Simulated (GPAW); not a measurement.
A run of GPAW 26.7.0 is set up as follows.

run.py

```python
from ase import Atoms
from ase.dft.bandgap import bandgap
from ase.io import write
from ase.parallel import parprint
from gpaw import GPAW, PW

atoms = Atoms(['Br', 'Li'],
              cell=[[0.0, 2.75065, 2.75065],
                    [2.75065, 0.0, 2.75065],
                    [2.75065, 2.75065, 0.0]],
              scaled_positions=[[0.5, 0.5, 0.5],
                                [0.0, 0.0, 0.0]],
              pbc=True)

calc = GPAW(mode=PW(600),
            xc='PBE0',
            kpts={'size': (6, 6, 6), 'gamma': True},
            occupations={'name': 'fermi-dirac', 'width': 0.05},
            nbands=9,
            convergence={'density': 1e-05, 'energy': 1e-05},
            maxiter=60,
            txt='gpaw.txt')
atoms.calc = calc
energy = atoms.get_potential_energy()
forces = atoms.get_forces()
calc.write('gs.gpw')
write('result.traj', atoms)
parprint(f'Energy: {energy:.6f} eV')
parprint('Forces (eV/A):')
parprint(forces.round(4))
parprint('Fermi level:', round(calc.get_fermi_level(), 4), 'eV')
parprint(f'Gap: {bandgap(calc)[0]:.4f} eV, direct: {bandgap(calc, direct=True)[0]:.4f} eV')
```

Potentials or basis: GPAW PAW data sets (gpaw-data 1.2.1), pw.

Run with:

```bash
$ OMP_NUM_THREADS=1 mpirun -n 8 gpaw python run.py
```

(1) Predict the band gap on the k mesh.

Results:

(1) 6.84 eV, direct.

Caveat: the PAW data sets were made with another functional, which shifts forces and pressure a little.

Time and hardware: the PBE0 single point behind this (2 atoms in its input) took 12 min on 8 MPI ranks of Arm Neoverse V2. The host was shared with other jobs, which can slow a run.
